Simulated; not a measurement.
**What is wrong with this input? (InGaAs$_{2}$)**

Someone meant to compute InGaAs$_{2}$ with PBEsol, plane waves and PAW and wrote this input.

```yaml
crystal:
  lattice:
    - [2.1144150349, 1.2207580896, 6.9005105933]
    - [-2.1144150349, 1.2207580896, 6.9005105933]
    - [0.0, -2.4415161791, 6.9005105933]
  atoms:
    - { symbol: In, position: [0.624858, 0.624858, 0.624858] }
    - { symbol: Ga, position: [0.124789, 0.124789, 0.124789] }
    - { symbol: As, position: [0.00475, 0.00475, 0.00475] }
    - { symbol: As, position: [0.495604, 0.495604, 0.495604] }
basis:
  ecutwfc: 420
kpoints:
  mp_grid: { grid: [12, 12, 12] }
hamiltonian:
  xc: pbesol
scf:
  occupations: { method: gaussian, width: 0.1 }
  max_iter: 2
output:
  forces: true
  stress: true
  eigenvalues: true
```

Command:

```bash
dft run input.yaml --threads 1 --pin off --max-ram 2560MiB --backend cpu --events-out ev --progress --plain --runs-dir out
```

From the log (HF is the Harris–Foulkes energy, dr2 the density residual in eV):

```text
basis.fft_grid_basis auto: the FFT boxes are laid along the combinations [[1, 0, -1], [0, 1, -1], [0, 0, 1]] of the cell's own vectors, 4.229, 4.229 and 7.320 Å long. The dense box has 30×30×50 points. Along the cell's own vectors, as sized, it would have 50×50×50, 2.78 times as many. Of the 6 symmetry operations that the crystal satisfies within crystal.symmetry.tolerance (time reversal apart …
Pseudopotential: In, paw, valence charge 13, recommended cutoff 420 eV (normal)
Pseudopotential: Ga, paw, valence charge 13, recommended cutoff 420 eV (normal)
Pseudopotential: As, paw, valence charge 15, recommended cutoff 420 eV (normal)
Crystal: 4 atoms, lattice volume = 106.869 Å³
Basis set: ecut = 420 eV, 2093 PW (Γ), FFT grids on a1−a3, a2−a3, a3, exchange–correlation on 60×60×100 points (8 copies of the dense FFT grid, shifted against one another)
Bands: 34, of which v1, the nominal top of the filled ones, is band 28 counted from 1 (27 counted from 0)
Symmetry: 6 space group operations
Space group: R3m (ITA 160), of the structure as read, at distance tolerance 4.7e-5 Å
k-points: 189 of 1728 (time reversal used)
PAW frozen core: In, regenerated for the run's functional, and the local potential with it (the file was generated under x = pbe(κ = 0.804, μ = 0.2195), c = pbe(β = 0.0667))
PAW frozen core: Ga, regenerated for the run's functional, and the local potential with it (the file was generated under x = pbe(κ = 0.804, μ = 0.2195), c = pbe(β = 0.0667))
PAW frozen core: As, regenerated for the run's functional, and the local potential with it (the file was generated under x = pbe(κ = 0.804, μ = 0.2195), c = pbe(β = 0.0667))
Initial density: superposition of atomic densities, corrected by the library's trained network
SCF iter   1: HF=-18895.535449 eV  Δρ=4.16e-3  dr2=3.33e-2
SCF iter   2: HF=-18895.526503 eV  Δρ=1.77e-3  dr2=6.46e-3
Error: did not converge after 2 iterations: dr2 = 6.46e-3 (threshold 1.00e-7), under the density mixer `msr1`, which `scf.mixing.algorithm: auto` chose by the deck's other keys (type `scf.mixing.algorithm: msr1` to keep it); raise `scf.max_iter`, which need not help a stalled SCF …
```

Task: Name the fault and the cure.

Result: The fault is too few SCF iterations allowed. The limit came before the density residual met its threshold. The cure is a higher or no limit.

The change to the input:

```diff
 scf:
-  max_iter: 2
```

With the mended input the run converges and gives a pressure of -2.68 GPa, a largest force of 0.042 eV/Å, no gap.

Time of the mended run: 37 s on 1 thread of Intel(R) Xeon(R) 6975P-C (Granite Rapids) (shared host), peak memory 0.79 GiB.